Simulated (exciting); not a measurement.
# TiS2: band structure with PBE

Crystal: TiS2.

```
CELL_PARAMETERS angstrom
3.41200 0.00000 0.00000
-1.70600 2.95488 0.00000
0.00000 0.00000 5.69500
ATOMIC_POSITIONS crystal
Ti 0.00000 0.00000 0.00000
S 0.66667 0.33333 0.75000
S 0.33333 0.66667 0.25000
```

- Program: exciting sodium
- Task: band structure
- Functional: PBE
- Potentials or basis: all-electron LAPW+lo, shipped species files, valence relativity iora*
- rgkmax: 8.5
- k mesh: 9 × 9 × 5
- Occupations: fermi-dirac, width 0.05 eV
- Spin: no spin polarisation
- outputlevel: normal
- gmaxvr (cutoff of density and potential): 14 1/bohr
- lmaxapw (and lmaxmat): 10
- lmaxvr: 8
- nempty: 16
- Valence relativity: iora*
- epsengy: 1e-05 Ha
- epspot: 1e-05 Ha
- maxscl: 60
- Muffin-tin radii: Ti 2.0, S 1.9 bohr

The band gap on the k mesh is none (metal or under the smearing width) and the all electrons inside the program's atomic spheres are Ti 19.43; S 13.57 (radii Ti 2.0, S 1.9 bohr).

Levels at the corners of the path, in eV from the Fermi level:
| point | band 10 | band 11 | band 12 | band 13 | band 14 | band 15 |
| --- | --- | --- | --- | --- | --- | --- |
| Γ | -0.03 | 0.06 | 0.06 | 0.49 | 0.49 | 0.91 |
| M | -2.64 | -2.63 | -1.59 | 0.21 | 1.51 | 1.92 |
| K | -2.64 | -2.64 | -2.34 | 1.15 | 1.78 | 1.78 |
| Γ | -0.03 | 0.06 | 0.06 | 0.49 | 0.49 | 0.91 |
| A | -2.44 | -0.11 | -0.11 | 0.47 | 0.47 | 1.49 |
| L | -2.80 | -1.26 | -1.26 | -0.05 | 1.51 | 1.89 |
| H | -3.02 | -2.20 | -2.20 | 1.17 | 1.46 | 1.46 |
| A | -2.44 | -0.11 | -0.11 | 0.47 | 0.47 | 1.49 |
| L | -2.80 | -1.26 | -1.26 | -0.05 | 1.51 | 1.89 |
| M | -2.64 | -2.63 | -1.59 | 0.21 | 1.51 | 1.92 |
| K | -2.64 | -2.64 | -2.34 | 1.15 | 1.78 | 1.78 |
| H | -3.02 | -2.20 | -2.20 | 1.17 | 1.46 | 1.46 |

States per cell in windows of 1 eV (zero at the Fermi level; states under -8 eV left out):
| from (eV) | total |
| --- | --- |
| -8.0 | 0.00 |
| -7.0 | 0.00 |
| -6.0 | 0.30 |
| -5.0 | 2.60 |
| -4.0 | 2.00 |
| -3.0 | 4.12 |
| -2.0 | 2.39 |
| -1.0 | 0.59 |
| 0.0 | 1.98 |
| 1.0 | 3.79 |
| 2.0 | 0.77 |
| 3.0 | 3.15 |
| 4.0 | 0.09 |
| 5.0 | 0.06 |
| 6.0 | 0.79 |
| 7.0 | 2.16 |

Wall time 9.8 min on 1 thread of Arm Neoverse V1, with other jobs on the host, peak memory 0.17 GiB.

Caveat: the log's total energy holds no entropy term; the free energy is that total less TS from the occupations.
